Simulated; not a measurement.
MgAu: strain energy, fitted

MgAu, Pm-3m, a = 3.258 Å. The structure is a COD entry; whether it is the stable form wasn't checked. The program: PBEsol, PAW, 420 eV, Γ-centred 14×14×14 mesh on 2 atoms, Gaussian smearing 0.10 eV; no spin polarisation. Series: biaxial strain in the a-b plane, c and atoms relaxed; x is the strain in per cent. y is the free energy over the unstrained cell, V0 = 17.291 Å³/atom.

```tsv
x (%)	y (meV/atom)
-3.0	?
-2.0	3.53
-1.0	0.67
0.0	0.00
1.0	0.95
2.0	3.89
3.0	8.64
```

Task: Fit y = c2 x² + c3 x³ to the other rows, turn c2 into a modulus, and predict the missing energy.

Result: Least squares on the rows shown. y = 0.9117 x² + 0.01734 x³. In eV per unit strain² c2 is 9.117; M is the biaxial modulus (E = M V0 ε²): 9.117 × 160.2 / (17.291) = 84 GPa. At x = -3.0 the fit asked for gives 7.74 meV/atom. The run gave 7.33 meV/atom, so the fit is 0.41 meV/atom too high, 4.7 % of the span of the series, against an rms of 0.11 meV/atom on the fitted rows. The row lies outside the fitted range. With a term in x⁴ added, a fit to the same known rows predicts 7.52 meV/atom, which recovers part of the miss; the known rows don't hold the rest.

Spin–orbit coupling is left out, which can shift energies with elements as heavy as these.

Wall-clock times with 2 atoms in the input, where recorded: PBEsol single point, 5 s; PBEsol cell relaxation (6 runs), 38 to 49 s each. They ran on one thread (processor not recorded). Each time covers all that its run computed. The program was a development build.
